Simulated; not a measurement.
Ba3MgTa2O9: 25Mg NMR of the central transition

Cell: a structure deposited in the COD, atoms as given.

```cif
data_structure
_symmetry_space_group_name_H-M 'P 1'
_symmetry_Int_Tables_number 1
_cell_length_a 5.7738
_cell_length_b 5.7738
_cell_length_c 7.0938
_cell_angle_alpha 90.000
_cell_angle_beta 90.000
_cell_angle_gamma 120.000
_cell_volume 204.80
loop_
_atom_site_label
_atom_site_type_symbol
_atom_site_fract_x
_atom_site_fract_y
_atom_site_fract_z
_atom_site_occupancy
Ba1 Ba 0.33333 0.66667 0.66500 1
Ba2 Ba 0.66667 0.33333 0.33500 1
Ba3 Ba 0.00000 0.00000 0.00000 1
Mg4 Mg 0.00000 0.00000 0.50000 1
Ta5 Ta 0.33333 0.66667 0.17760 1
Ta6 Ta 0.66667 0.33333 0.82240 1
O7 O 0.50000 0.00000 0.00000 1
O8 O 0.00000 0.50000 0.00000 1
O9 O 0.50000 0.50000 0.00000 1
O10 O 0.17082 0.34164 0.32515 1
O11 O 0.65836 0.82918 0.32515 1
O12 O 0.17082 0.82918 0.32515 1
O13 O 0.34164 0.17082 0.67485 1
O14 O 0.82918 0.65836 0.67485 1
O15 O 0.82918 0.17082 0.67485 1
```

Sites (sets of like atoms) are named by element and the number of their first atom in this list.

All values are calculated (DFT, PBE, plane waves and PAW (field gradients read without the response of the frozen cores, which leaves them typically 4 to 6 % off), scalar-relativistic, 420 eV cutoff, Γ-centred 5×5×4 k-points, Fermi–Dirac smearing 0.02 eV), not measured.

25Mg has I = 5/2 and Q = 199.4 mb (Pyykkö 2018); at 7.05 T its Larmor frequency is ν₀ = 18.4 MHz. Only the quadrupole interaction is simulated: positions count from each site's isotropic chemical shift, and J coupling is left out, as are shift anisotropy and dipolar coupling, which fast spinning averages.

Simulated pattern of one Mg site (fast magic-angle spinning, Gaussian broadening 0.008 kHz):

offset (kHz), height and a bar:
```
  -0.4592          0 
  -0.4484          0 
  -0.4377          3 #
  -0.4269          4 #
  -0.4161          4 #
  -0.4053          4 #
  -0.3945          4 #
  -0.3837          5 #
  -0.3729          5 #
  -0.3622          5 #
  -0.3514          5 #
  -0.3406          5 ##
  -0.3298          5 ##
  -0.3190          5 ##
  -0.3082          5 ##
  -0.2974          6 ##
  -0.2866          7 ##
  -0.2759         70 #####################
  -0.2651         67 ####################
  -0.2543         46 ##############
  -0.2435         40 ############
  -0.2327         35 ###########
  -0.2219         34 ##########
  -0.2111         32 ##########
  -0.2004         32 ##########
  -0.1896         31 #########
  -0.1788         31 #########
  -0.1680         31 #########
  -0.1572         32 ##########
  -0.1464         33 ##########
  -0.1356         34 ##########
  -0.1248         36 ###########
  -0.1141         38 ###########
  -0.1033         42 #############
  -0.0925         48 ##############
  -0.0817         60 ##################
  -0.0709        100 ##############################
  -0.0601         66 ####################
  -0.0493          0 
  -0.0385          0
```

Task: Which |C_Q| and η does the pattern imply?

Result: The pattern spans 0.377 kHz before broadening and its centre of gravity is at -0.176 kHz, which fixes P_Q; the places of the horns and steps fix η. That gives P_Q = 0.735 MHz, |C_Q| = 0.735 MHz and η = 0.00. The sign of C_Q can't be read from the pattern.

An axis of threefold or higher order runs through Mg, so V_zz lies along it and η is zero.

The run took 14 s of wall time (13 s of CPU time) and 0.61 GiB at its peak, on 1 thread of Intel Xeon 6975P-C (Granite Rapids) (x86_64; 16 cores open to the job, memory cap 3.0 GiB, no GPU), a shared host with a load of 1.5 a core.
